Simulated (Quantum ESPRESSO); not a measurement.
# HgS: equation of state with rev-vdW-DF2

The system is HgS.

```
Hg S
1.0
     0.00000    2.79076    2.79076
     2.79076    0.00000    2.79076
     2.79076    2.79076    0.00000
Hg S
1 1
Cartesian
  0.0000 0.0000 0.0000
  2.7908 2.7908 2.7908
```

Measurements of this composition are mostly on another form, of space group No. 152.

* Program: Quantum ESPRESSO 7.5
* Task: equation of state
* Functional: rev-vdW-DF2
* Potentials or basis: PseudoDojo 0.4.1 SR PBE standard
* Cutoff: 898 eV
* Density cutoff: 3592 eV
* k mesh: 8 × 8 × 8
* Occupations: fermi-dirac, width 0.05 eV
* Spin: no spin polarisation

* Equilibrium volume: 21.08 Å³/atom
* Bulk modulus: 73 GPa
* Pressure derivative of the bulk modulus: 5.2

Energy against volume, from the lowest point:
| volume (Å³/atom) | energy (meV/atom) |
| --- | --- |
| 20.431 | 4.28 |
| 20.866 | 0.00 |
| 21.301 | 0.06 |
| 21.736 | 3.93 |
| 22.170 | 11.17 |
| 22.605 | 21.37 |
| 23.040 | 34.17 |

All runs of the series together: 8.9 min on 1 thread of Arm Neoverse V2, on a shared host.

Caveat: the potentials were made for another functional, which shifts forces and pressure. The run has no spin-orbit coupling, so splittings on Hg are missing.
